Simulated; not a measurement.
# Notes on a calculation: SnAu

**What was measured.** From “Electronic structure of Au-Sn compounds grown on Au(111)”, 2019, arxiv:1911.10002, for a bulk crystal of SnAu: lattice constant a 4.322 Å; lattice constant c 5.523 Å.

Method: r²SCAN, scalar-relativistic; no spin polarisation; PAW, 500 eV, 10×10×6 k-mesh, Gaussian smearing of 0.05 eV; PAW files: the program's generated set soft_2.

The chain of runs began from a cell as deposited in COD, expanded in volume. Of that entry: the entry's cell lengths or inner coordinates differ somewhat from later room-temperature determinations.

Starting cell:

```
Sn Au
1.0
     4.32833    0.00000    0.00000
    -2.16417    3.74844    0.00000
     0.00000    0.00000    5.53031
Sn Au
2 2
Direct
  0.33333 0.66667 0.25000
  0.66667 0.33333 0.75000
  0.00000 0.00000 0.00000
  0.00000 0.00000 0.50000
```

The first steps of the search for zero pressure:

| run | level | k-mesh | kind | V (Å³/atom) | P (GPa) | gap on the mesh (eV) |
| --- | --- | --- | --- | --- | --- | --- |
| 1 | PBE, 420 eV | 6×6×4 | cell and atoms relaxed | 23.91 | 0.0 | metal |

(1) At which volume does r²SCAN reach zero pressure?

Answer:

(1) 23.00 Å³/atom, about 2.5 % over the start.

The steps that followed:

| run | level | k-mesh | kind | V (Å³/atom) | P (GPa) | E − E(final) (meV/atom) | gap on the mesh (eV) |
| --- | --- | --- | --- | --- | --- | --- | --- |
| 2 | r²SCAN | 10×10×6 | shape and atoms relaxed, volume fixed | 23.91 | -2.9 | 8.4 | metal |
| 3 | r²SCAN | 10×10×6 | shape and atoms relaxed, volume fixed | 23.45 | -1.5 | 2.2 | metal |
| 4 | r²SCAN | 10×10×6 | shape and atoms relaxed, volume fixed | 23.00 | 0.0 | 0.0 | metal |

The cell is relaxed to zero pressure at this level.

The final structure (symmetry read at 0.01 Å). Symmetry: P6_3/mmc, No. 194, hexagonal system. The conventional cell has a = 4.360 Å, b = 4.360 Å, c = 5.590 Å, α = 90.00°, β = 90.00°, γ = 120.00°. Sn (site symmetry -6m2) is surrounded by 6 Au at 2.88 Å. Au (site symmetry -3m) has 2 Au at 2.80 Å and 6 Sn at 2.88 Å as nearest neighbours. (Neighbours are counted to 15 % beyond the shortest distance.)

```
atom  site  symmetry       x       y       z
  Sn    2c      -6m2  0.3333  0.6667  0.2500
  Au    2a      -3m.  0.0000  0.0000  0.0000
```

- At the final geometry the gap, band path included, is zero (metallic).
- The equation of state gives B0 = 84 GPa.
- Against the elements' standard states, run alike and uncorrected, the formation energy is -0.19 eV/atom.
- The runs in the table took roughly 1.1 core-minutes.

**Against experiment.** Measured lattice constant a of SnAu: 4.322 Å (quoted in “Electronic structure of Au-Sn compounds grown on Au(111)”, 2019, arxiv:1911.10002). This calculation gives 4.360 Å (+0.9 %). Measured lattice constant c of SnAu: 5.523 Å (quoted in “Electronic structure of Au-Sn compounds grown on Au(111)”, 2019, arxiv:1911.10002). This calculation gives 5.590 Å (+1.2 %). The calculation is for a static lattice, without zero-point motion or thermal expansion.

No spin–orbit coupling, a notable omission for heavy elements.
